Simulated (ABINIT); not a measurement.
NbB2:

```xyz
3
Lattice="3.0860 0.0000 0.0000 -1.5430 2.6726 0.0000 0.0000 0.0000 3.3060" Properties=species:S:1:pos:R:3 pbc="T T T"
Nb    0.0000    0.0000    0.0000
B     1.5430    0.8909    1.6530
B     0.0000    1.7817    1.6530
```

Base run:

- Program: ABINIT 10.8.3 (patched build)
- Functional: SCAN
- Potentials or basis: JTH PAW PBE v2.0
- Cutoff: 517 eV
- k mesh: 10 × 10 × 8
- Occupations: fermi-dirac, width 0.05 eV
- Spin: no spin polarisation

Its results: band gap on the k mesh none (metal or under the smearing width); pressure 2.5 GPa.

Question: After a change of settings the same cell gave: band gap on the k mesh none (metal or under the smearing width); pressure 4.3 GPa. Which change was it?
A. functional from SCAN to BLYP
B. functional from SCAN to AM05
C. functional from SCAN to PBEsol
D. functional from SCAN to r2SCAN

Answer: D.

Caveats: the PAW data sets were made with another functional, which shifts forces and pressure a little; the atomic spheres overlap.

Run times: 7 timed runs behind this (inputs of 3 atoms) needed 32 s to 4.4 min of wall time each (median 41 s), on one thread of Arm Neoverse V1. For example: BLYP band structure, 38 s; SCAN band structure, 1.9 min. Each time covers all that its run computed. The hosts were shared with other jobs.
